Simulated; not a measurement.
# Al on a mismatched substrate

These are results of DFT PBE+D3(BJ), scalar-relativistic, plane waves, PAW, not measurements. Settings: 420 eV cutoff, 24×24×6 k-mesh, Gaussian smearing of 0.10 eV, no spin polarisation.

The relaxed crystal:

```
CELL_PARAMETERS angstrom
2.81478 0.00000 0.00000
-1.40739 2.43767 0.00000
0.00000 0.00000 9.24180
ATOMIC_POSITIONS crystal
Al 0.00000 0.00000 0.00000
Al 0.33333 0.66667 0.25000
Al 0.00000 0.00000 0.50000
Al 0.66667 0.33333 0.75000
```

The a-b plane is strained alike in both directions, as on a substrate, while c and the atoms relax within the symmetry that the strain leaves. Stress is positive in compression; energies are free energies at the smearing used, per atom. In a metal the modulus and the response of c depend on the k mesh and the smearing, and in simple metals such as Al they can be off by tens of per cent.

| strain (%) | c (Å) | σ in plane (GPa) | ΔE (meV/atom) |
| --- | --- | --- | --- |
| -3.0 | 9.4754 | 5.74 | 16.75 |
| -2.0 | 9.3553 | 4.10 | 7.15 |
| -1.0 | 9.3108 | 1.72 | 1.39 |
| +0.0 | 9.2418 | -0.16 | 0.00 |
| +1.0 | 9.1844 | -1.77 | 2.09 |
| +2.0 | 9.1074 | -2.97 | 6.93 |
| +3.0 | 9.0135 | -3.71 | 13.51 |

**Question.** Get the biaxial modulus twice, from the stresses and from the energies of the innermost pair.

**Answer.** From stress: M = −Δσ/Δε = (1.72 − (-1.77)) / 0.020 = 175 GPa. Two in-plane directions each store σε/2, so the energy density is Mε²: M = (mean ΔE)/(V ε²) = 1.74 meV / (15.853 Å³ × 0.010²) × 0.16022 GPa Å³/meV = 176 GPa. The two agree.

**Question.** How well does Mε², with M from the stresses, predict the outermost points?

**Answer.** 15.6 meV predicted against 16.7 computed at -3.0 %; 15.6 meV predicted against 13.5 computed at +3.0 %. Compression costs more than stretching, the usual sign of bonds that stiffen as they shorten.

**Question.** How does c respond, and up to what thickness can a film with 1 % or 2 % misfit stay coherent on a thick substrate?

**Answer.** c answers with ε_c = −0.68 ε. In an isotropic solid that ratio is 2ν/(1 − ν), so ν = r/(2 + r) = 0.25. A film of thickness h stores Mε²h per area, 17.5 mJ/m² per nm at 1 %. The Matthews–Blakeslee balance for pure edge misfit dislocations, h = b/(8πf(1 + ν)) × (ln(h/b) + 1), with b taken as the in-plane vector a = 2.81 Å, solved by iteration, gives 3.0 nm at f = 1 % and 1.0 nm at 2 %. This is an isotropic estimate in which the moduli cancel; the real Burgers vector, glide system, anisotropy and slow kinetics can shift it by a factor of a few, mostly upward.

This form isn't the element's structure at ambient conditions.

Wall times with 4 atoms in the input, where recorded: PBE+D3(BJ) single point, 10 s on one thread of Arm Neoverse V2; PBE+D3(BJ) cell relaxation (6 runs), 14 to 23 s each on one thread of Intel Xeon 6975P-C (Granite Rapids). Launch command: `dft run input.yaml --threads 1 --pin off --max-ram 2560MiB --backend cpu --events-out ev --progress --plain --runs-dir out`. The times give a sense of scale, and aren't a controlled comparison. The hosts were shared, and the program was a development build.
